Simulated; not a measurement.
AlCu3:

```xyz
4
Lattice="3.6374 0.0000 0.0000 0.0000 3.6374 0.0000 0.0000 0.0000 3.6374" Properties=species:S:1:pos:R:3 pbc="T T T"
Cu    0.0000    1.8187    1.8187
Cu    1.8187    0.0000    1.8187
Cu    1.8187    1.8187    0.0000
Al    0.0000    0.0000    0.0000
```

The cell comes from a database or a generator and needn't be the stable form of this composition.

Base run:

| Quantity | Value |
| --- | --- |
| Program | unnamed code |
| Functional | LDA |
| Potentials or basis | all-electron LAPW, scalar-relativistic |
| Cutoff | 269 eV |
| Density cutoff | 1075 eV |
| Basis error allowed | 0.002 eV/atom |
| k mesh | 7 × 7 × 7 |
| Occupations | fermi-dirac, width 0.05 eV |
| Spin | no spin polarisation |

Its results: pressure -6.2 GPa.

Question: The run is repeated on the same cell with these changes: functional from LDA to r2SCAN. What comes out?

Answer: Pressure 0.4 GPa.

Not every run made on this cell is shown here.

Timing: of two timed runs behind this (inputs of 4 atoms), the shorter took 16 s of wall time and the longer 22 s, on 2 threads of Intel Xeon Platinum 8259CL (Skylake/Cascade Lake). The hosts were shared with other jobs. The program was a development build.
